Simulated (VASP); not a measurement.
Write the native input for VASP 6.6.1 that does the following.

```yaml
Task: single point
Functional: PBE
Potentials_or_basis: VASP PAW PBE potentials, release 64 (Ti_sv_GW, S_GW)
Cutoff: 450 eV
k_mesh: 6 × 6 × 5
Occupations: gaussian, width 0.02 eV
Spin: no spin polarisation
Further_INCAR_settings: ALGO = Fast; EDIFF = 1e-07
```

The structure of TiS lies in POSCAR:

```
TiS
1.0
    3.2671707815      0.0000000000      0.0000000000
   -1.6335853908      2.8294528953      0.0000000000
    0.0000000000      0.0000000000      3.2170621100
Ti S
1 1
Direct
    0.6666666667      0.3333333333      0.0000000000
    0.0000000000      0.0000000000      0.5000000000
```

The cell comes from a database or a generator and needn't be the stable form of this composition.

These files were run (other wordings do the same):

INCAR

```
SYSTEM = TiS
PREC = Accurate
ENCUT = 450
EDIFF = 1E-7
ISMEAR = 0
SIGMA = 0.02
LREAL = .False.
LASPH = .True.
NELM = 60
ALGO = Fast
ISIF = 2
LWAVE = .False.
LCHARG = .False.
GGA = PE
```

KPOINTS

```
Automatic mesh
0
Gamma
  6 6 5
  0 0 0
```

Potentials or basis: VASP PAW PBE potentials, release 64 (Ti_sv_GW, S_GW).

Command:

```sh
$ cat potpaw_PBE.64/Ti_sv_GW/POTCAR potpaw_PBE.64/S_GW/POTCAR > POTCAR
$ mpirun -np 1 vasp_std > vasp.out
```

It gave:

```yaml
Pressure: 0.0 GPa
Band_gap_on_the_k_mesh: none (metal or under the smearing width)
```

Caveat: the k mesh is coarse (spacing up to 0.39 Å⁻¹), so the values aren't converged; the cutoff is under 1.25 times the usual one of these potentials, so pressure, stress and relaxed cells hold a basis-set (Pulay) error.

Wall time 48 s on 1 thread of Intel(R) Xeon(R) Platinum 8488C (Sapphire Rapids) (shared host), peak memory 0.14 GiB.
